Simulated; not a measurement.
# Field gradients of Al5HO8 from run to run

Cell of run 1: an entry of the Crystallography Open Database (COD; perhaps a calculated or model structure), atoms as given.

Space group P6_3mc (No. 186); a = 5.6153, c = 8.8241 Å, γ = 120.00°.

| site | Wyckoff | site symmetry | x | y | z |
| --- | --- | --- | --- | --- | --- |
| Al1 | 6c | .m. | 0.3314 | 0.1657 | 0.1421 |
| Al5 | 2b | 3m. | 0.3333 | 0.6667 | 0.3478 |
| Al7 | 2b | 3m. | 0.6667 | 0.3333 | 0.4594 |
| H | 2a | 3m. | 0.0000 | 0.0000 | 0.9132 |
| O13 | 6c | .m. | 0.1658 | 0.8342 | 0.2444 |
| O17 | 6c | .m. | 0.0289 | 0.5145 | 0.5066 |
| O21 | 2a | 3m. | 0.0000 | 0.0000 | 0.5242 |
| O23 | 2b | 3m. | 0.6667 | 0.3333 | 0.2523 |

One atom of each set is listed.

Relaxed positions (PBE, cell held):

Al1 (0.3315, 0.1657, 0.1421)
Al5 (0.3333, 0.6667, 0.3484)
Al7 (0.6667, 0.3333, 0.4606)
H (0.0000, 0.0000, 0.9106)
O13 (0.1658, 0.8342, 0.2450)
O17 (0.0291, 0.5145, 0.5065)
O21 (0.0000, 0.0000, 0.5226)
O23 (0.6667, 0.3333, 0.2534)

All runs are DFT with the program (plane waves and PAW, scalar-relativistic unless spin–orbit coupling is named, Γ-centred meshes, Fermi–Dirac smearing where given) in this cell.

Run 1: PBE, atoms as given; 420 eV, 4×4×3 k-points, smearing 0.02 eV.
Run 2: PBE, atoms relaxed; 420 eV, 4×4×3 k-points, smearing 0.02 eV.
Run 3: r2SCAN, at the relaxed atoms; 500 eV, 4×4×3 k-points, smearing 0.02 eV.
Run 4: PBE, at the relaxed atoms; 300 eV, 4×4×3 k-points, smearing 0.02 eV; this cutoff lies below the one recommended for these PAW files.

Q: What does each run give, and what moves the gradients most?

A: 

| run | H V_zz (η) | O13 V_zz (η) | O17 V_zz (η) | O21 V_zz (η) | O23 V_zz (η) |
| --- | --- | --- | --- | --- | --- |
| 1 | 3.65 (0.00) | -4.81 (0.50) | 3.10 (0.05) | 10.19 (0.00) | 2.51 (0.00) |
| 2 | 3.41 (0.00) | -4.80 (0.53) | 3.09 (0.03) | 10.26 (0.00) | 2.59 (0.00) |
| 3 | 3.33 (0.00) | -4.82 (0.51) | 3.03 (0.06) | 10.62 (0.00) | 2.54 (0.00) |
| 4 | 3.31 (0.00) | -4.50 (0.52) | 2.86 (0.02) | 9.89 (0.00) | 2.42 (0.00) |

V_zz in 10²¹ V/m²; 5 of the 8 sets of like atoms are followed. Against run 1, the gradient tensors on these sites move by at most 0.24 in run 2 (H), 0.43 in run 3 (O21), 0.34 in run 4 (H). Taken one at a time, the cutoff moves the tensors on these sites by up to 0.38 (largest principal value of the change, on O21), the functional (r2SCAN with its higher cutoff) by 0.35 (O21), the positions of the atoms (as given or relaxed) by 0.24 (H).

In runs 1, 3 the atoms aren't at the calculated equilibrium (largest force 0.36, 0.45 eV/Å).

Cost: 4 timed runs behind this (inputs of 28 atoms) needed 21 to 69 s of wall time each, on one thread of Arm Neoverse V1. Launch command: `dft run input.yaml --threads 1 --pin off --max-ram 2560MiB --backend cpu --events-out ev --progress --plain --runs-dir out`. The hosts were shared, and the program was a development build.
